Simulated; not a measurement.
## SrTl: all-electron results

```yaml
crystal:
  lattice:
    - [4.06285, 0.00000, 0.00000]
    - [0.00000, 4.06285, 0.00000]
    - [0.00000, 0.00000, 4.06285]
  atoms:
    - { symbol: Sr, position: [0.00000, 0.00000, 0.00000] }
    - { symbol: Tl, position: [0.50000, 0.50000, 0.50000] }
```

Atoms are numbered in the order listed.

The cell is the one relaxed in the Materials Project (mp-2434), not relaxed further here; entries there can be hypothetical.

No spin–orbit coupling, which matters for the heavy atoms here.

Methods: DFT, PBEsol, all-electron LAPW, scalar-relativistic; DFT, PBEsol, PAW with the program's default frozen-core files, scalar-relativistic.

For LAPW: a Γ-centred 10×10×10 k mesh, Fermi–Dirac smearing of 0.05 eV, basis error target 0.25 meV/atom, no spin polarisation. PAW takes a cutoff of 420 eV at this cell (files made with PBE, cores remade for this functional). The runs share mesh, smearing and spin set-up. Values come from LAPW unless marked.

| Item | Value |
| --- | --- |
| Pressure at this cell | -0.86 GPa |
| Band gap | none: with an odd electron count and no spin polarisation the bands can't all be full, a metal in this set-up (spin order or a larger cell could open a gap) |
| Density of states at the Fermi level (0.2 eV bin) | 1.03 states/eV per cell |
| Löwdin charges (with 0.22 e of the cell spilling out of the atomic basis, so their sizes and signs hang on that basis) | Sr1 1.63, Tl2 -1.41 e |
| Bader charges (from the PAW run) | Sr1 +1.19, Tl2 -1.19 e |
| Volume per atom | 33.53 Å³ |

Run times: of two timed runs behind this (inputs of 2 atoms), the shorter took 14 s of wall time and the longer 24 s, on one thread (processor not recorded). The program was a development build.
